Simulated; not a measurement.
**Tungsten, bcc under LDA: how the Gaussian smearing moves the result**

A convergence test of the Gaussian smearing width. The geometry was relaxed under LDA beforehand and stays fixed; 7 values are run, from 0.01 to 1.0 eV. Wanted are the values from which on the energy stays within 10 and 1 meV/atom, and the pressure within 0.5 GPa, of the narrowest run. Within the series other settings stay, but some runs also write fields, which adds to their time. Spin polarisation is left out.

Computed with an electronic-structure code (DFT LDA, plane waves with PAW, scalar-relativistic, unless a step says otherwise).

**1. The structure to begin with**

The structure is cubic, space group Im-3m (No. 229). The conventional cell has a = 3.135 Å, b = 3.135 Å, c = 3.135 Å, α = 90.00°, β = 90.00°, γ = 90.00°. Around W (site symmetry m-3m) lie 8 W at 2.72 Å.

As a file:

```xyz
1
Lattice="-1.5677 1.5677 1.5677 1.5677 -1.5677 1.5677 1.5677 1.5677 -1.5677" Properties=species:S:1:pos:R:3 pbc="T T T"
W     0.0000    0.0000    0.0000
```

**2. Run at 0.01 eV**

The run at 0.01 eV.

Input file input.yaml:

```yaml
crystal:
  lattice:
    - [-1.567686725, 1.567686725, 1.567686725]
    - [1.567686725, -1.567686725, 1.567686725]
    - [1.567686725, 1.567686725, -1.567686725]
  atoms:
    - { symbol: W, position: [0.0, 0.0, 0.0] }
hamiltonian:
  xc: lda
  pseudopotentials:
    kind: paw
    paw:
      W: "pseudopotentials/W.paw"
basis:
  ecutwfc: 420
  fft_grid_basis: typed
kpoints:
  mp_grid: { grid: [14, 14, 14], shift: [0, 0, 0] }
magnetization:
  spin_polarized: false
scf:
  occupations: { method: gaussian, width: 0.01 }
  lower_state_search: "off"
output:
  stress: true
  write_density: true
  write_potential: true
  elf: true
  volumetric_format: npy
```

On the command line:

```sh
$ dft run input.yaml --threads 2 --pin off --max-ram 5120MiB --backend cpu --events-out ev --progress --plain --runs-dir out
```

**3. Run at 0.03 eV**

The run at 0.03 eV.

input.yaml: that of step 2 with these lines changed.

```diff
@@ -21,3 +21,3 @@
 scf:
-  occupations: { method: gaussian, width: 0.01 }
+  occupations: { method: gaussian, width: 0.03 }
   lower_state_search: "off"
@@ -25,5 +25 @@
   stress: true
-  write_density: true
-  write_potential: true
-  elf: true
-  volumetric_format: npy
```

**4. Run at 0.1 eV**

The run at 0.1 eV.

input.yaml: that of step 3 with these lines changed.

```diff
@@ -21,3 +21,3 @@
 scf:
-  occupations: { method: gaussian, width: 0.03 }
+  occupations: { method: gaussian, width: 0.1 }
   lower_state_search: "off"
@@ -25 +25,5 @@
   stress: true
+  write_density: true
+  write_potential: true
+  elf: true
+  volumetric_format: npy
```

**5. Run at 0.2 eV**

The run at 0.2 eV.

input.yaml: that of step 4 with these lines changed.

```diff
@@ -21,3 +21,3 @@
 scf:
-  occupations: { method: gaussian, width: 0.1 }
+  occupations: { method: gaussian, width: 0.2 }
   lower_state_search: "off"
@@ -25,5 +25 @@
   stress: true
-  write_density: true
-  write_potential: true
-  elf: true
-  volumetric_format: npy
```

**6. Run at 0.3 eV**

The run at 0.3 eV.

input.yaml: that of step 5 with these lines changed.

```diff
@@ -21,3 +21,3 @@
 scf:
-  occupations: { method: gaussian, width: 0.2 }
+  occupations: { method: gaussian, width: 0.3 }
   lower_state_search: "off"
@@ -25 +25,5 @@
   stress: true
+  write_density: true
+  write_potential: true
+  elf: true
+  volumetric_format: npy
```

**7. Run at 0.6 eV**

The run at 0.6 eV.

input.yaml: that of step 6 with these lines changed.

```diff
@@ -21,3 +21,3 @@
 scf:
-  occupations: { method: gaussian, width: 0.3 }
+  occupations: { method: gaussian, width: 0.6 }
   lower_state_search: "off"
@@ -25,5 +25 @@
   stress: true
-  write_density: true
-  write_potential: true
-  elf: true
-  volumetric_format: npy
```

**8. Run at 1.0 eV**

The run at 1.0 eV.

input.yaml: that of step 7 with these lines changed.

```diff
@@ -21,3 +21,3 @@
 scf:
-  occupations: { method: gaussian, width: 0.6 }
+  occupations: { method: gaussian, width: 1.0 }
   lower_state_search: "off"
@@ -25 +25,5 @@
   stress: true
+  write_density: true
+  write_potential: true
+  elf: true
+  volumetric_format: npy
```

(Steps that only read results are left out.)

Before running it: what results should come out?

**Answer**, as computed:

```
                                           quantity                        value
       E(σ → 0) stays within 10 meV/atom of 0.01 eV                 up to 1.0 eV
                   E(σ → 0) stays within 1 meV/atom                 up to 0.1 eV
                      pressure stays within 0.5 GPa                 up to 0.6 eV
                                pressure at 0.01 eV                    -0.14 GPa
energy of a separate run on a finer mesh (23×23×23)  -12.7 meV/atom from 0.01 eV
```

At 1.0 eV the energy differs by +0.5 meV/atom and the pressure by +1.0 GPa. The free energy F moves by -136.4 meV/atom over the range, and the estimate for σ → 0 by +0.5. In theory F falls as the square of the width under this scheme, but here the ratio is not steady: the mesh at narrow widths, or a density of states that varies over the wide ones, can both cause that. The mesh (14×14×14) is fixed, so the narrowest widths carry a k-point error of their own. The yardstick itself is unsettled by 12.7 meV/atom against the finer mesh, so the thresholds above hold only within this series, and wider smearing, which averages over more states, can land nearer the fine-mesh value than the narrowest does.

**Sources of the measured values.**

α-Tungsten is a body-centred cubic metal (Im-3m) whose partly filled 5d band binds it strongly, making it stiff and slow to expand on heating.

Synchrotron diffraction with Rietveld refinement gives a = 3.16047 ± 0.00006 Å for as-printed pure tungsten and 3.16162 ± 0.00004 Å for the tungsten matrix of an as-printed alloy with 0.5 ZrC, which has the larger microstrain [1]. Both lie 0.1–0.2 % below the usual room-temperature constant, far outside the fit errors. Thermal and zero-point expansion together make the room-temperature constant roughly 0.005 Å larger than a static one, so this offset matters in a comparison.

In a 20 nm film between HfO₂ layers on sapphire, the (110) spacing was 0.2252 nm at 1520 °C and 0.2239 nm after cooling to room temperature, with almost all the stress released [6]. Before that relaxation, the same kind of film expanded by 4 × 10⁻⁶ K⁻¹ up to 200 °C, which the source finds in good agreement with bulk tungsten [6]. Substrate curvature gives a mean of 5.1 × 10⁻⁶ K⁻¹ for a nanocrystalline film on silicon, in a study that finds expansion to depend on nanostructure [7]. The two coefficients also differ in direction, out of plane for the first and in plane for the second, and in temperature range.

Surface Brillouin spectroscopy on bulk polycrystalline tungsten, analysed as isotropic, gives E = 387 ± 17 GPa, G = 152.5 ± 4.5 GPa, K = 307 ± 16 GPa and a Poisson ratio of 0.288 ± 0.001, with K bounded above by the literature value [3]. An earlier static compression to 200 GPa, quoted in [2], also gives 307 GPa, with a pressure derivative of 4.53. Because of the bound, the match in K is weak confirmation. A sputtered layer squeezed between diamond micro-anvils reached a = 2.6659 ± 0.0015 Å, from which two equations of state give 423–516 GPa [2]. That point therefore cannot test an equation of state independently.

Hard X-ray photoemission at 5.93 keV on an argon-sputtered polycrystalline foil places the core levels, each to ± 0.05 eV, at 31.3 and 33.5 eV (4f₇/₂, 4f₅/₂), 36.9 and 47.6 eV (5p₃/₂, 5p₁/₂), 75.2 eV (5s), 243.4 and 255.9 eV (4d₅/₂, 4d₃/₂), 1806.3 and 1868.4 eV (3d₅/₂, 3d₃/₂), 2277.5 and 2571.3 eV (3p₃/₂, 3p₁/₂) and 2817.3 eV (3s) [4]. Soft X-ray positions differ by up to 0.3 eV, and the 3p and 3s lines are more than 10 eV wide [4]. An earlier Au Mα measurement, quoted in [4], put 3d₅/₂ at 1807.6 eV. These energies include relaxation around the core hole; semi-local Kohn–Sham eigenvalues lie shallower.

With the metal's L₃ edge set at 10206 eV, the 2p₃/₂ → 5d resonance of a metal disc peaks at 10208 eV, and an emission feature near −35 eV relative to the Fermi energy is assigned to the 4f orbitals alongside a calculated density of states [5]. The photoemission 4f energies are the sharper reference.

Sources

[1] "Alloying Effects on the Microstructure and Properties of Laser Additively Manufactured Tungsten Materials" (2023, arXiv:2311.02034)
[2] "Rapid Growth of Nanocrystalline Diamond on Single Crystal Diamond for Studies on Materials under Extreme Conditions" (2018, doi:10.1038/s41598-018-19915-9)
[3] "Amorphous, ultra-nano- and nano-crystalline tungsten-based coatings grown by Pulsed Laser Deposition: mechanical characterization by Surface Brillouin Spectroscopy" (2017, arXiv:1710.07581)
[4] "Lifetime effects and satellites in the photoelectron spectrum of tungsten metal" (2021, arXiv:2109.04761)
[5] "Comparative study of the around-Fermi electronic structure of 5d metals and metal-oxides by means of high-resolution X-ray emission and absorption spectroscopies" (2020, doi:10.1107/S1600577520003690)
[6] "Structural degradation of tungsten sandwiched in hafnia layers determined by in-situ XRD up to 1520 °C" (2021, doi:10.1038/s41598-021-82821-0)
[7] "Coefficient of thermal expansion of nanostructured tungsten based coatings assessed by thermally induced substrate curvature method" (2017, arXiv:1710.08183)

Run times: 8 timed runs behind this took 0.55 to 1.9 s of wall time each (median 0.73 s), on 2 threads of Arm Neoverse V2. The hosts were shared, and the program was a development build.
